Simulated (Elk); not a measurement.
## Density of states of GdIn

Space group Pm-3m (No. 221). a = 3.830 Å, b = 3.830 Å, c = 3.830 Å, α = 90.00°, β = 90.00°, γ = 90.00°
```json
{"atom": "Gd", "site": "1a", "symmetry": "m-3m", "x": "0.0000", "y": "0.0000", "z": "0.0000"}
{"atom": "In", "site": "1b", "symmetry": "m-3m", "x": "0.5000", "y": "0.5000", "z": "0.5000"}
```

The runs use the primitive cell with vectors (3.830, 0.000, 0.000), (0.000, 3.830, 0.000), (0.000, 0.000, 3.830) Å, to which the k mesh refers.

The cell comes from COD entry 2310167, which wasn't checked; take it as a given geometry.

Semilocal functionals without a Hubbard term describe localised f shells poorly; where the shell is localised, the real material differs.

Runs of this kind can end on a higher state of the open shell or of the magnetic order, so this needn't be the ground state of the method.

Spin–orbit coupling is left out, though it moves levels of the heavy atoms by tenths of an eV or more.

Theory: DFT, PBE, all-electron APW+lo, Dirac cores, scalar-relativistic bands in Elk 11.2.3 with local patches.

The runs use a Γ-centred 9×9×9 k mesh, Fermi–Dirac smearing of 0.0816 eV, R·Kmax = 8 on the mean sphere radius, lmax = 10, spin-polarised from start moments Gd1 up, ending with a cell moment of 7.15 μB; no run of a second program bears this one out, and levels, gaps and moments can depend on Elk's basis and start.

Q: Which of the resolved shells contributes most within 0.3 eV of the Fermi level?

A: Gd f, with 78 % of all states there; Gd d follows with 6 %.

Q: Where is the centre of the filled Gd f states between -15 eV and the top of the filled states?

A: -4.44 eV from the Fermi level.

Q: Tabulate the density of states.

A: States per eV and cell, averaged over 0.6 eV, from -7.8 to 6.4 eV, with energies (bin centres) from the Fermi level; empty bins are left out. The partial columns, the largest 5 alone, are parts inside the muffin-tin spheres by angular momentum, or the part between the spheres (interstitial), summed over atoms of an element and both spins.
```tsv
E (eV)	spin-up	spin-down	Gd f	interstitial	Gd d	In p	In s
-7.6	0.04	0.02	0.00	0.03	0.00	0.00	0.02
-7.1	0.13	0.10	0.00	0.12	0.00	0.00	0.08
-6.5	0.22	0.18	0.00	0.20	0.00	0.01	0.15
-5.9	0.41	0.32	0.01	0.35	0.01	0.01	0.30
-5.3	0.68	0.65	0.06	0.58	0.06	0.01	0.56
-4.8	8.21	0.34	7.92	0.32	0.04	0.01	0.25
-4.2	4.12	0.09	3.98	0.12	0.02	0.01	0.08
-3.6	0.11	0.03	0.01	0.08	0.01	0.02	0.02
-3.0	0.21	0.12	0.00	0.20	0.02	0.05	0.01
-2.4	0.56	0.28	0.01	0.49	0.09	0.14	0.02
-1.9	0.82	0.84	0.02	0.96	0.23	0.31	0.03
-1.3	0.64	0.71	0.04	0.75	0.21	0.25	0.02
-0.7	0.84	0.71	0.09	0.79	0.33	0.23	0.02
-0.1	0.54	1.64	1.07	0.59	0.30	0.14	0.03
0.5	1.25	11.05	10.22	1.07	0.69	0.17	0.04
1.0	1.09	0.87	0.25	0.76	0.64	0.19	0.03
1.6	0.83	1.52	0.17	0.97	0.81	0.23	0.04
2.2	1.01	0.94	0.07	0.77	0.86	0.13	0.02
2.8	0.80	0.61	0.03	0.54	0.66	0.06	0.02
3.3	0.62	1.01	0.03	0.59	0.80	0.06	0.04
3.9	0.77	0.73	0.02	0.48	0.75	0.07	0.09
4.5	0.93	0.58	0.02	0.41	0.84	0.08	0.10
5.1	0.88	0.75	0.02	0.44	0.86	0.11	0.11
5.7	0.57	0.90	0.02	0.44	0.68	0.13	0.07
6.2	0.85	0.90	0.03	0.55	0.78	0.19	0.04
```

Cost: the Elk run behind this (2 atoms in its input) took 2.3 min of wall time on one thread (processor not recorded).
